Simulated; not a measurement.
Runs of the program on InGaN2. The structure is trigonal, space group P3m1 (No. 156). Conventional cell: a = 3.399 Å, b = 3.399 Å, c = 5.552 Å, α = 90.00°, β = 90.00°, γ = 120.00°. In (site symmetry 3m) has 4 N at 2.13 to 2.20 Å as nearest neighbours. Around Ga (site symmetry 3m) lie 4 N at 1.94 to 2.05 Å. N (site symmetry 3m) is surrounded by 3 Ga at 2.05 Å and 1 In at 2.20 Å. N (site symmetry 3m) is surrounded by 1 Ga at 1.94 Å and 3 In at 2.13 Å. The cell comes from a database or a generator and needn't be the stable form of this composition.

```tsv
level	cutoff (eV)	gap on the mesh (eV)	pressure (GPa)	largest force (eV/Å)
r2SCAN0	500	2.16	-8.5	0.16
r2SCAN	500	0.54	-4.9	0.06
LDA	420	(a)	-9.4	0.06
PBEsol	420	0.18	-5.2	0.06
HSE06	420	1.27	-5.7	0.18
PBE0	420	(b)	-5.9	0.18
```

Alike in all rows: task projected density of states; potentials or basis built-in PAW; no spin polarisation; cell as given; k mesh 5 × 5 × 3; smearing fermi-dirac 0.05 eV; the mesh is coarse, so values aren't converged.

Task: Fill in the values left out.

Result: (a) 0.22; (b) 1.93.

Caveats: all runs use coarse meshes; odd divisions of the mesh miss points on the zone boundary, where band edges often lie, so the gap on the mesh can be too wide; spin-orbit coupling is left out, which moves the levels of the heavy elements; the PAW data sets come from PBE, with cores solved anew for the run's functional, which leaves a small shift of forces and pressure; the density of states is complete only up to the lowest level of the last band computed; the thresholds are loose for stress (some runs).

A k mesh can miss the band edges, and the runs leave out spin-orbit coupling on Ga, In.

Run times: 6 timed runs behind this (inputs of 4 atoms) took 1.3 to 19 s of wall time each (median 7.7 s), on 2 threads of AMD EPYC 9R45 (Zen 5). Launch command: `dft run input.yaml --threads 2 --pin off --max-ram 5632MiB --backend cpu --events-out ev --progress --plain --runs-dir out`. The hosts were shared, and the program was a development build.
